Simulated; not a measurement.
The calculation used DFT PBE, scalar-relativistic, plane waves, PAW. All cells share a 420 eV cutoff and Γ-centred k meshes spaced at most about 0.3 Å⁻¹ (about 0.25 or finer for metals, 2π included). No spin polarisation.

These are static total energies at zero pressure.

Two forms of HfGa2 were relaxed alike.

A.

```xyz
12
Lattice="-2.0328 2.0328 12.8170 2.0328 -2.0328 12.8170 2.0328 2.0328 -12.8170" Properties=species:S:1:pos:R:3 pbc="T T T"
Hf    2.0328    0.0000    8.3448
Hf    0.0000    0.0000   14.7533
Hf    0.0000    0.0000   10.8806
Hf    2.0328    0.0000    4.4721
Ga    0.0000    2.0328    0.0195
Ga    0.0000    0.0000   19.2449
Ga    0.0000    0.0000    6.3890
Ga    0.0000    2.0328   12.7974
Ga    0.0000    2.0328    4.1426
Ga    0.0000    0.0000   23.3680
Ga    0.0000    0.0000    2.2659
Ga    0.0000    2.0328    8.6744
```

B.

```xyz
6
Lattice="0.0000 3.7160 3.7160 3.7160 0.0000 3.7160 3.7160 3.7160 0.0000" Properties=species:S:1:pos:R:3 pbc="T T T"
Hf    0.0000    0.0000    0.0000
Hf    1.8580    1.8580    1.8580
Ga    4.6450    4.6450    4.6450
Ga    4.6450    2.7870    2.7870
Ga    2.7870    2.7870    4.6450
Ga    2.7870    4.6450    2.7870
```

Question: Which would you expect to be lower, and how large is the difference?

Answer: A is lower, by 112 meV/atom. A has Hf and Ga ordered on fcc sites, space group I4_1/amd (No. 141), 17.7 Å³/atom and no gap on its mesh; B has the cubic Laves (C15) type, space group Fd-3m (No. 227), 17.1 Å³/atom and no gap. Counting all near atoms (those within 1.25 times the shortest distance at each site; a plus sign parts nearer from farther groups), A has Hf 12, Ga 12 and B has Hf 16, Ga 6+6. The lower one is the more open, so pressure narrows the difference. Origin: A, reached from a Materials Project cell; B, invented.

Spin–orbit coupling, which can matter for Hf, is left out. Cells relaxed within their symmetry can be saddle points.
